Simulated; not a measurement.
# CuO (P-1): equation of state

Aim: energy against volume of CuO in PBEsol, for its equilibrium volume and stiffness.

All numbers are computed with an electronic-structure code; they aren't measurements. Logs are shortened: lines on timing, memory, paths and dates and some standing lists are left out, and cuts for length are marked.

## 1. The crystal as given

The typed cell holds 4 atoms: a = 2.880 Å, b = 2.880 Å, c = 5.176 Å, α = 89.81°, β = 89.81°, γ = 89.22°.

The cell comes from a database or a generator and needn't be the stable form of this composition.

## 2. Single point, PBEsol, 10.09 Å³/atom (volume scaled by 0.94)

input.yaml

```yaml
crystal:
  lattice:
    - [2.8207191443, 0.0, 0.0]
    - [0.038275131, 2.8205021813, 0.0]
    - [0.0171382374, 0.0168928653, 5.0706699737]
  atoms:
    - { symbol: Cu, position: [0.0, 0.5, 0.0] }
    - { symbol: Cu, position: [0.5, 0.0, 0.5] }
    - { symbol: O, position: [0.99842397, 0.00167178, 0.7498871] }
    - { symbol: O, position: [0.00157603, 0.99832822, 0.2501129] }
hamiltonian:
  xc: pbesol
  pseudopotentials: { kind: paw }
kpoints:
  mp_grid: { grid: [9, 9, 5] }
scf:
  occupations: { method: fermi_dirac, width: 0.05 }
output:
  forces: true
  stress: true
  eigenvalues: true
```

Potentials or basis: built-in PAW.

Run with:

```console
$ dft run input.yaml --threads 2 --pin off --max-ram 5632MiB --backend cpu --events-out ev --progress --plain --runs-dir out
```

The log of the run:

```text
Warning: RAYON_NUM_THREADS=2 ignored (pool sized by the plan → 2); use --threads N
Engine: dft, aarch64-unknown-linux-gnu
Pseudopotentials: kind: paw
Pseudopotential: Cu, paw, valence charge 19, recommended cutoff 420 eV (normal), Cu.paw
Pseudopotential: O, paw, valence charge 6, recommended cutoff 420 eV (normal), O.paw
Functional definition: PBEsol
  exchange = pbesol_x
  correlation = pbesol_c
Crystal: 4 atoms, lattice volume = 40.341 Å³
Basis set: ecut = 420 eV, 805 PW (Γ), exchange–correlation on 40×40×72 points (8 copies of the dense FFT grid, shifted against one another)
Bands: 30, of which v1, the nominal top of the filled ones, is band 25 counted from 1 (24 counted from 0)
Symmetry: 2 space group operations
Space group: P-1 (ITA 2), of the structure as read, at distance tolerance 3.4e-5 Å
k-points: 203 of 405
Non-local potential: Cu, projectors of the file, l = 0: 3, l = 1: 2, l = 2: 3, l = 3: 1
Non-local potential: O, projectors of the file, l = 0: 2, l = 1: 2, l = 2: 1
PAW form: soft (Blöchl's): semilocal exchange-correlation on the pseudo side does not see the compensation charge
PAW frozen core: Cu, regenerated for the run's functional, and the local potential with it (the file was generated under x = pbe(κ = 0.804, μ = 0.2195149727645171), c = pbe(β = 0.06672455060314922))
PAW frozen core: O, regenerated for the run's functional, and the local potential with it (the file was generated under x = pbe(κ = 0.804, μ = 0.2195149727645171), c = pbe(β = 0.06672455060314922))
PAW one-centre angular grid: Cu, 590 points (default); XC on 64 Gauss nodes
PAW one-centre angular grid: O, 110 points (default); XC on 64 Gauss nodes
Initial density: superposition of atomic densities (neutral atoms: chi_scale 0, normalization atom), corrected by the library's trained network
Initial wavefunctions: pseudopotential atomic-orbital guess
Functional: x = pbesol(κ = 0.804, μ = 0.12345679012345678), c = pbesol(β = 0.046)
SCF iter   1: F=—  HF=-14296.526619 eV  |F-HF|=—  |Δ(HF+E_count)|=         —  Δρ=1.90e-2  dr2=9.60e-2  ethr=1.77e-3  ⟨swp⟩=5.6  Hψ=21425  notcnv=0
preconditioner: auto → LDOS  [metal: Δε(μ)=0.044 eV  Ē_g=11.697 eV  σ=0.050 eV  W_gap=0.21  n_scr=16 (ndim 8)  ℏωp=34.1 eV  f_vac=0.026  D(μ)=2.16/eV (n_scr^D=16)  β→1.0]
SCF iter   2: F=—  HF=-14296.559124 eV  |F-HF|=—  |Δ(HF+E_count)|=   3.25e-2  Δρ=2.91e-2  dr2=1.78e-1  ethr=1.92e-4  ⟨swp⟩=2.2  Hψ=13857  notcnv=0  recentre
SCF iter   3: F=—  HF=-14296.497117 eV  |F-HF|=—  |Δ(HF+E_count)|=   6.20e-2  Δρ=3.78e-3  dr2=4.72e-3  ethr=1.92e-4  ⟨swp⟩=2.4  Hψ=11885  notcnv=0
SCF iter   4: F=—  HF=-14296.496007 eV  |F-HF|=—  |Δ(HF+E_count)|=   1.11e-3  Δρ=1.91e-3  dr2=9.85e-4  ethr=9.43e-6  ⟨swp⟩=2.5  Hψ=10636  notcnv=0
SCF iter   5: F=—  HF=-14296.495839 eV  |F-HF|=—  |Δ(HF+E_count)|=   1.68e-4  Δρ=4.91e-4  dr2=5.99e-5  ethr=1.97e-6  ⟨swp⟩=2.4  Hψ=8437  notcnv=0
SCF iter   6: F=—  HF=-14296.495760 eV  |F-HF|=—  |Δ(HF+E_count)|=   7.91e-5  Δρ=2.29e-5  dr2=1.15e-7  ethr=1.20e-7  ⟨swp⟩=2.0  Hψ=7914  notcnv=0
SCF iter   7: F=-14296.495760 eV  HF=-14296.495760 eV  |F-HF|=2.03e-8  |Δ(HF+E_count)|=   1.20e-7  Δρ=8.66e-6  dr2=1.89e-8  ethr=2.00e-10  ⟨swp⟩=4.8  Hψ=23692  notcnv=0
SCF 1 converged in 7 iterations: F = -14296.495760 eV  dr2 = 1.89e-8
SCF converged after 7 iterations
Free energy (F): -14296.495760 eV
Harris-Foulkes:  -14296.495760 eV  (|F-HF|=2.03e-8)
Internal energy: -14296.477062 eV  (E = F + TS)
E sigma→0 (E₀):  -14296.486411 eV
Entropy (-TS):   -0.018698 eV (-4.675 meV/atom)
Fermi energy:    12.504321 eV
--- Per-component energies (eV) ---
  E_band       = -862.096288
  E_kinetic    = 945.375919
  E_local      = -9798.830014  (includes V_loc(G=0)·N_el)
  E_nonlocal   = 879.250876
  E_hartree    = 4243.212483
  E_xc         = -322.346336
  E_vxc        = -415.986678  (∫ρ·V_xc dr)
  E_paw        = -3551.313935  (= ΣΔE_a)
  E_vpaw       = -958.339729  (= ΣTr[D̂ρ^β])
  E_aug_tail   = 0.005339  (compensation charges beyond the density's cutoff)
  E_ewald      = -6692.314374
  E_core_change = 0.482980  (= ΣΔE_core)
  E_smearing   = -0.018698  (= −TS)
  E_closure    = -0.000000  (closes the sum)
  Σ components = -14296.495760   (vs F -14296.495760, Δ=0.00e0)
--- Forces (eV/Å), atoms counted from 1 ---
  atom   1  Cu     0.00000000     0.00000000     0.00000000
  atom   2  Cu     0.00000000     0.00000000     0.00000000
  atom   3  O      0.00111313    -0.00286012     0.01162117
  atom   4  O     -0.00111313     0.00286012    -0.01162117
  max |Σ_I F_I| component: 0.00e0 eV/Å
--- Stress (GPa, compression-positive) ---
        9.622638      -0.004652       0.024667
       -0.004652       9.551761       0.043007
        0.024667       0.043007      10.268285
  P = ⅓ Tr σ = 9.8142 GPa (98.142 kbar)
--- Band table (eV; the first three rows and the last of 203) ---
  k-point 0: bands = ["-100.2076", "-100.2033", "-57.8574", "-57.8526", "-57.8142", "-57.8043", "-57.5226", "-57.5196", "-8.1012", "-6.5778", "3.3544", "6.4171", "6.4471", "8.2126", "8.6712", "8.6771", "8.7065", "9.0661", "9.4410", "9.8260", "9.8379", "9.8802", "9.9751", "10.3053", "13.2115", "13.2479", "14.1049", "18.5906", "20.0814", "26.2384"]
  k-point 1: bands = ["-100.2075", "-100.2033", "-57.8574", "-57.8526", "-57.8135", "-57.8050", "-57.5226", "-57.5196", "-7.9816", "-6.7586", "3.7820", "6.4394", "6.4648", "7.9680", "8.4185", "8.4521", "8.4567", "8.7027", "9.7179", "9.8892", "9.9658", "10.1731", "10.1901", "10.2086", "13.0231", "13.0561", "14.6135", "17.7902", "21.2267", "26.3401"]
  k-point 2: bands = ["-100.2075", "-100.2033", "-57.8574", "-57.8526", "-57.8119", "-57.8065", "-57.5226", "-57.5196", "-7.6485", "-7.1868", "4.9233", "6.4662", "6.4812", "6.4938", "8.2004", "8.2010", "8.5176", "8.6543", "9.8507", "9.9128", "9.9417", "10.0035", "10.7122", "10.7226", "12.6493", "12.6668", "15.6400", "16.7145", "23.1935", "25.3227"]
  k-point 202: bands = ["-100.2062", "-100.2022", "-57.8772", "-57.8538", "-57.8091", "-57.8052", "-57.5355", "-57.5231", "-7.2086", "-6.4300", "4.7173", "4.8733", "6.0700", "6.4446", "7.6490", "7.9232", "9.0233", "9.5325", "9.5959", "9.8102", "10.0126", "10.2591", "10.4690", "10.7996", "12.4055", "12.9979", "16.2696", "18.2210", "20.4769", "23.3637"]
```

It took 6.8 s on 2 threads of Arm Neoverse V1, shared host; peak memory 0.45 GiB.

Results:

- Free energy: -14296.4958 eV
- Pressure: 9.8 GPa
- Largest force: 0.012 eV/Å
- Band gap on the k mesh: none (metal or under the smearing width)

Caveat: the pressure holds a Pulay correction of +0.7 GPa for the finite cutoff; the run has no spin polarisation; semilocal functionals often make such compounds metallic where correlation or magnetic order opens a gap, which also shifts bond lengths; the PAW data sets come from PBE, with cores solved anew for the run's functional, which leaves a small shift of forces and pressure.

## 3. Single point, PBEsol, 10.30 Å³/atom (volume scaled by 0.96)

Changes to input.yaml since step 2:

```diff
@@ -2,5 +2,5 @@
   lattice:
-    - [2.8207191443, 0.0, 0.0]
-    - [0.038275131, 2.8205021813, 0.0]
-    - [0.0171382374, 0.0168928653, 5.0706699737]
+    - [2.8405840181, 0.0, 0.0]
+    - [0.038544683, 2.8403655272, 0.0]
+    - [0.0172589332, 0.017011833, 5.1063800938]
   atoms:
@@ -21 +21,5 @@
   eigenvalues: true
+  write_density: true
+  write_potential: true
+  elf: true
+  volumetric_format: npy
```

Potentials or basis: built-in PAW.

Run with:

```console
$ dft run input.yaml --threads 2 --pin off --max-ram 5632MiB --backend cpu --events-out ev --progress --plain --runs-dir out
```

It took 9.2 s on 2 threads of Arm Neoverse V1, shared host; peak memory 0.45 GiB.

It converged, with:

* Free energy: -14296.5363 eV
* Pressure: 5.4 GPa
* Largest force: 0.012 eV/Å
* Band gap on the k mesh: none (metal or under the smearing width)

Caveat: the pressure holds a Pulay correction of +0.7 GPa for the finite cutoff; the run has no spin polarisation; semilocal functionals often make such compounds metallic where correlation or magnetic order opens a gap, which also shifts bond lengths; the PAW data sets come from PBE, with cores solved anew for the run's functional, which leaves a small shift of forces and pressure.

## 4. Single point, PBEsol, 10.51 Å³/atom (volume scaled by 0.98)

Changes to input.yaml since step 3:

```diff
@@ -2,5 +2,5 @@
   lattice:
-    - [2.8405840181, 0.0, 0.0]
-    - [0.038544683, 2.8403655272, 0.0]
-    - [0.0172589332, 0.017011833, 5.1063800938]
+    - [2.8601748718, 0.0, 0.0]
+    - [0.0388105168, 2.859954874, 0.0]
+    - [0.0173779641, 0.0171291597, 5.1415976211]
   atoms:
@@ -21,5 +21 @@
   eigenvalues: true
-  write_density: true
-  write_potential: true
-  elf: true
-  volumetric_format: npy
```

Run with:

```console
$ dft run input.yaml --threads 2 --pin off --max-ram 5632MiB --backend cpu --events-out ev --progress --plain --runs-dir out
```

Wall time 6.7 s (2 threads of Arm Neoverse V1, shared host); peak memory 0.45 GiB.

The run converged. Its results:

```yaml
Free_energy: -14296.5544 eV
Pressure: 1.5 GPa
Largest_force: 0.012 eV/Å
Band_gap_on_the_k_mesh: none (metal or under the smearing width)
```

Caveat: the pressure holds a Pulay correction of +0.7 GPa for the finite cutoff; the run has no spin polarisation; semilocal functionals often make such compounds metallic where correlation or magnetic order opens a gap, which also shifts bond lengths; the PAW data sets come from PBE, with cores solved anew for the run's functional, which leaves a small shift of forces and pressure.

## 5. Single point, PBEsol, 10.73 Å³/atom

Changes to input.yaml since step 4:

```diff
@@ -2,5 +2,5 @@
   lattice:
-    - [2.8601748718, 0.0, 0.0]
-    - [0.0388105168, 2.859954874, 0.0]
-    - [0.0173779641, 0.0171291597, 5.1415976211]
+    - [2.8795009639, 0.0, 0.0]
+    - [0.039072758, 2.8792794796, 0.0]
+    - [0.0174953863, 0.0172449008, 5.1763391994]
   atoms:
```

Run with:

```console
$ dft run input.yaml --threads 2 --pin off --max-ram 5632MiB --backend cpu --events-out ev --progress --plain --runs-dir out
```

Wall time 7.2 s (2 threads of Arm Neoverse V1, shared host); peak memory 0.46 GiB.

Results (log left out):

| Property | Result |
| --- | --- |
| Free energy | -14296.5529 eV |
| Pressure | -2.0 GPa |
| Largest force | 0.013 eV/Å |
| Band gap on the k mesh | none (metal or under the smearing width) |

Caveat: the pressure holds a Pulay correction of +0.7 GPa for the finite cutoff; the run has no spin polarisation; semilocal functionals often make such compounds metallic where correlation or magnetic order opens a gap, which also shifts bond lengths; the PAW data sets come from PBE, with cores solved anew for the run's functional, which leaves a small shift of forces and pressure.

## 6. Single point, PBEsol, 10.94 Å³/atom (volume scaled by 1.02)

Changes to input.yaml since step 5:

```diff
@@ -2,5 +2,5 @@
   lattice:
-    - [2.8795009639, 0.0, 0.0]
-    - [0.039072758, 2.8792794796, 0.0]
-    - [0.0174953863, 0.0172449008, 5.1763391994]
+    - [2.8985710625, 0.0, 0.0]
+    - [0.0393315255, 2.8983481113, 0.0]
+    - [0.0176112532, 0.0173591088, 5.2106205905]
   atoms:
```

Potentials or basis: built-in PAW.

Run with:

```console
$ dft run input.yaml --threads 2 --pin off --max-ram 5632MiB --backend cpu --events-out ev --progress --plain --runs-dir out
```

It took 7.9 s on 2 threads of Arm Neoverse V1, shared host; peak memory 0.46 GiB.

It converged, with:

```yaml
Free_energy: -14296.5335 eV
Pressure: -5.2 GPa
Largest_force: 0.013 eV/Å
Band_gap_on_the_k_mesh: none (metal or under the smearing width)
```

Caveat: the pressure holds a Pulay correction of +0.7 GPa for the finite cutoff; the run has no spin polarisation; semilocal functionals often make such compounds metallic where correlation or magnetic order opens a gap, which also shifts bond lengths; the PAW data sets come from PBE, with cores solved anew for the run's functional, which leaves a small shift of forces and pressure.

## 7. Single point, PBEsol, 11.16 Å³/atom (volume scaled by 1.04)

Changes to input.yaml since step 6:

```diff
@@ -2,5 +2,5 @@
   lattice:
-    - [2.8985710625, 0.0, 0.0]
-    - [0.0393315255, 2.8983481113, 0.0]
-    - [0.0176112532, 0.0173591088, 5.2106205905]
+    - [2.9173934799, 0.0, 0.0]
+    - [0.0395869322, 2.917169081, 0.0]
+    - [0.0177256152, 0.0174718334, 5.2444567372]
   atoms:
@@ -21 +21,5 @@
   eigenvalues: true
+  write_density: true
+  write_potential: true
+  elf: true
+  volumetric_format: npy
```

Run with:

```console
$ dft run input.yaml --threads 2 --pin off --max-ram 5632MiB --backend cpu --events-out ev --progress --plain --runs-dir out
```

Wall time 11 s (2 threads of Arm Neoverse V1, shared host); peak memory 0.47 GiB.

The run converged. Its results:

```
Free energy            : -14296.4982 eV
Pressure               : -7.9 GPa
Largest force          : 0.014 eV/Å
Band gap on the k mesh : none (metal or under the smearing width)
```

Caveat: the pressure holds a Pulay correction of +0.7 GPa for the finite cutoff; the run has no spin polarisation; semilocal functionals often make such compounds metallic where correlation or magnetic order opens a gap, which also shifts bond lengths; the PAW data sets come from PBE, with cores solved anew for the run's functional, which leaves a small shift of forces and pressure.

[end of part 1 of 2]
